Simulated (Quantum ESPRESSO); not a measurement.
Runs of Quantum ESPRESSO 7.5 on SiO2. It takes space group P4_2/mnm (No. 136, tetragonal). Conventional cell: a = 4.233 Å, b = 4.233 Å, c = 2.693 Å, α = 90.00°, β = 90.00°, γ = 90.00°. Si (site symmetry mmm) has 6 O at 1.78 to 1.84 Å as nearest neighbours. O (site symmetry m2m) has 3 Si at 1.78 to 1.84 Å as nearest neighbours. The cell comes from a database or a generator and needn't be the stable form of this composition.

| task | level | potentials or basis | cell | k mesh | form of the LDA correlation | pressure (GPa) | largest force (eV/Å) |
| --- | --- | --- | --- | --- | --- | --- | --- |
| phonons | LDA | GBRV 1.5 LDA | relaxed | 4 × 4 × 6, shifted | PZ81 | 0.1 | - |
| dielectric tensor | AM05 | GBRV 1.5 PBE | as given | 4 × 4 × 8, shifted | - | -4.7 | 0.02 |
| dielectric tensor | WC | GBRV 1.5 PBE | as given | 4 × 4 × 8, shifted | - | -4.8 | - |
| dielectric tensor | BLYP | GBRV 1.5 PBE | as given | 4 × 4 × 8, shifted | - | (b) | 0.03 |
| dielectric tensor | PBE | GBRV 1.5 PBE | as given | 4 × 4 × 8, shifted | - | 0.1 | - |
| dielectric tensor | LDA | GBRV 1.5 LDA | as given | 4 × 4 × 8, shifted | PZ81 | -13.5 | (a) |
| dielectric tensor | PBEsol | GBRV 1.5 PBEsol | as given | 4 × 4 × 8, shifted | - | -6.4 | 0.03 |
| phonons | PBE | GBRV 1.5 PBE | relaxed | 4 × 4 × 6, shifted | - | 0.0 | - |

Alike in all rows: no spin polarisation; cutoff (eV) 612; smearing fermi-dirac 0.05 eV.

Fill in the values left out.

(a) 0.12; (b) 7.1.

Caveats: the cell is more than 3 GPa from zero pressure, which shifts response properties (some runs); the potentials were made for another functional, which shifts forces and pressure (some runs).

Cost: 8 timed runs behind this took 4 to 13 min of wall time each (median 4.7 min), on one thread of Intel Xeon at 2.5 GHz (Skylake/Cascade Lake). Among them: LDA phonon run, 12 min; PBE phonon run, 13 min. Each time covers all that its run computed. The hosts were shared, so the times are rough.
